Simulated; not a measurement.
Te2Mo:

```
Te Mo
1.0
     6.33000    0.00000    0.00000
     0.00000    3.46900    0.00000
    -0.94679    0.00000   13.82762
Te Mo
8 4
Cartesian
  5.4013 2.6018 8.3588
  -0.0181 0.8672 5.4688
  4.9099 0.8672 11.7728
  0.4733 2.6018 2.0548
  1.7550 2.6018 12.3826
  3.6282 0.8672 1.4450
  2.1916 0.8672 8.9658
  3.1917 2.6018 4.8618
  4.2299 2.6018 13.7253
  1.1533 0.8672 0.1023
  3.8493 0.8672 6.8225
  1.5339 2.6018 7.0051
```

| Quantity | Value |
| --- | --- |
| Program | unnamed code |
| Task | relaxation of cell and atoms |
| Functional | BLYP |
| Potentials or basis | built-in PAW |
| Cutoff | 420 eV (not typed: the program's choice for these potentials) |
| k mesh | 4 × 8 × 2 |
| Occupations | fermi-dirac, width 0.05 eV |
| Spin | no spin polarisation |

At the start: volume 25.30 Å³/atom.

Q: How do energy, volume and symmetry change on relaxing?

A: It ends after 28 steps and the volume is 42.51 Å³/atom (+68.0 %); space group P2_1/m (No. 11, to 0.05 Å).

Step by step:
| step | energy change (eV) | largest force (eV/Å) | volume (Å³) |
| --- | --- | --- | --- |
| 1 | 0.0000 | 0.5039 | 303.64 |
| 2 | -0.6711 | 0.9030 | 344.90 |
| 3 | -0.9713 | 0.3401 | 359.43 |
| 4 | -1.0551 | 0.1217 | 362.12 |
| 5 | -1.0965 | 0.0502 | 374.54 |
| 6 | -1.0982 | 0.0210 | 375.64 |
| 7 | -1.0984 | 0.0068 | 375.15 |
| 8 | -1.1440 | 0.0063 | 375.15 |
| 9 | -1.1723 | 0.0160 | 384.99 |
| 10 | -1.2007 | 0.0209 | 401.20 |
| 11 | -1.2146 | 0.0075 | 417.06 |
| 12 | -1.2134 | 0.0440 | 425.45 |
| 13 | -1.2149 | 0.0048 | 422.78 |
| 14 | -1.2151 | 0.0051 | 422.07 |
| 15 | -1.2308 | 0.0050 | 422.07 |
| 16 | -1.2381 | 0.0078 | 431.54 |
| 17 | -1.2460 | 0.0520 | 447.92 |
| 18 | -1.2479 | 0.1015 | 461.85 |
| 19 | -1.2484 | 0.0442 | 472.26 |
| 20 | -1.2507 | 0.0018 | 467.17 |
| 21 | -1.2600 | 0.0017 | 467.17 |
| 22 | -1.2621 | 0.0009 | 475.36 |
| 23 | -1.2643 | 0.0425 | 491.21 |
| 24 | -1.2647 | 0.0354 | 506.94 |
| 25 | -1.2646 | 0.0245 | 509.22 |
| 26 | -1.2648 | 0.0024 | 509.29 |
| 27 | -1.2647 | 0.0011 | 510.14 |
| 28 | -1.2712 | 0.0011 | 510.14 |

Final structure:
```cif
data_structure
_symmetry_space_group_name_H-M 'P 1'
_symmetry_Int_Tables_number 1
_cell_length_a 6.5020
_cell_length_b 3.5982
_cell_length_c 21.8125
_cell_angle_alpha 90.000
_cell_angle_beta 91.521
_cell_angle_gamma 90.000
_cell_volume 510.14
loop_
_atom_site_label
_atom_site_type_symbol
_atom_site_fract_x
_atom_site_fract_y
_atom_site_fract_z
_atom_site_occupancy
Te1 Te 0.93231 0.75000 0.56839 1
Te2 Te 0.06769 0.25000 0.43161 1
Te3 Te 0.91015 0.25000 0.90511 1
Te4 Te 0.08985 0.75000 0.09489 1
Te5 Te 0.42013 0.75000 0.93162 1
Te6 Te 0.57987 0.25000 0.06838 1
Te7 Te 0.42705 0.25000 0.59490 1
Te8 Te 0.57295 0.75000 0.40510 1
Mo1 Mo 0.81870 0.75000 0.99553 1
Mo2 Mo 0.18130 0.25000 0.00447 1
Mo3 Mo 0.68050 0.25000 0.49553 1
Mo4 Mo 0.31950 0.75000 0.50447 1
```

Caveat: the volume moved by over 15 %; the plane-wave basis is chosen anew once the cell has moved, so the energies of steps on either side of that aren't comparable; the volume moved by +68 % from the deposited cell, more than functionals usually miss; the PAW data sets come from PBE, with cores solved anew for the run's functional, which leaves a small shift of forces and pressure.

Run time: the BLYP cell relaxation behind this (12 atoms in its input) took 17 min of wall time on 4 threads of Intel Xeon at 2.5 GHz (Skylake/Cascade Lake), with a peak memory of 2.2 GiB. Command: `dft run input.yaml --threads 4 --pin off --max-ram 11264MiB --backend cpu --events-out ev --progress --plain --runs-dir out`. The host was shared, and the program was a development build.
